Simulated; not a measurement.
Method: DFT PBE, scalar-relativistic, plane waves, PAW. Settings: cutoff 420 eV, Γ-centred meshes no coarser than 0.19 Å⁻¹ for metals and 0.3 Å⁻¹ for insulators (2π included), Gaussian smearing.

All energies are static (0 K, no zero-point motion). Larger cells and other orderings weren't all tried, so the list isn't exhaustive. No dispersion correction is applied, so the spacing between layers, chains or molecules is poorly fixed, and with it the volume and density (AsF3 P6_3/mmc). No run is spin-polarised.

5 distinct structures were compared, and only named types are asked about.

Problem. Which is lower for AsF3, the Li3N or the Cu3Au (L1_2) structure, and by how much?

Solution. The Li3N structure, by 614 meV/atom. It takes 13.8 Å³/atom against 10.1.

Problem. Which is lower for AsF3, the Cu3Au (L1_2) or the ReO3 structure, and by how much?

Solution. The ReO3 structure, by 819 meV/atom. It takes 17.5 Å³/atom against 10.1.

Problem. Which is lower for AsF3, the ReO3 or the Na3As structure, and by how much?

Solution. The ReO3 structure, by 343 meV/atom. It takes 17.5 Å³/atom against 11.1.

Wall-clock times, where recorded: PBE cell relaxation (6 runs, 2 to 16 atoms), 3.1 s to 1.9 min each; PBE relaxation (2 atoms), 25 s. They ran on one thread of various Arm Neoverse and Intel Xeon processors (where recorded). Each time covers all that its run computed. Some hosts were shared with other jobs. The program was a development build.
